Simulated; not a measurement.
**Sensitivity of the gradients in HfBe13 to the input**

Cell: a Materials Project structure (computed, not necessarily an observed phase), taken as it stands.

Space group Fm-3c (No. 226); a = 9.9611 Å.

```
site  Wyckoff  site symmetry       x       y       z
  Hf       8a            432  0.2500  0.7500  0.7500
 Be3      96i            m..  0.1162  0.6777  0.5000
 Be5       8b           m-3.  0.0000  0.5000  0.5000
```

One atom of each set is listed; the run and its k-mesh use a cell of 28 atoms with edges of 7.04, 7.04, 7.04 Å.

Reference run. Method: Kohn–Sham DFT, PBE, plane waves and PAW, scalar-relativistic, 420 eV cutoff, Γ-centred 6×6×6 k-points, Fermi–Dirac smearing 0.05 eV.

(1) The input is changed as follows: `hamiltonian.xc`: pbe → lda; `scf.initial_density.chi_scale`: not typed → 0.1. What happens to V_zz (10²¹ V/m²) and η?

Results:

(1) 

```
site  V_zz reference  η reference  V_zz changed  η changed
 Be3           -0.12         0.83         -0.12       0.80
```

No V_zz moves by more than 0.01. Sites without a gradient aren't listed. Its pressure is -6 GPa, against 0 GPa in the reference run. SCF iterations: 7 and 10.

On the reference run: The run finds no gap above 0.1 eV (a metal, or nearly one), so the gradients can move by 10 % or more with the k-mesh.

Timing: of two timed runs behind this (inputs of 28 atoms), the shorter took 35 s of wall time and the longer 49 s, on one thread of Arm Neoverse V1. Launch command: `dft run input.yaml --threads 1 --pin off --max-ram 2560MiB --backend cpu --events-out ev --progress --plain --runs-dir out`. The hosts were shared with other jobs. The program was a development build.
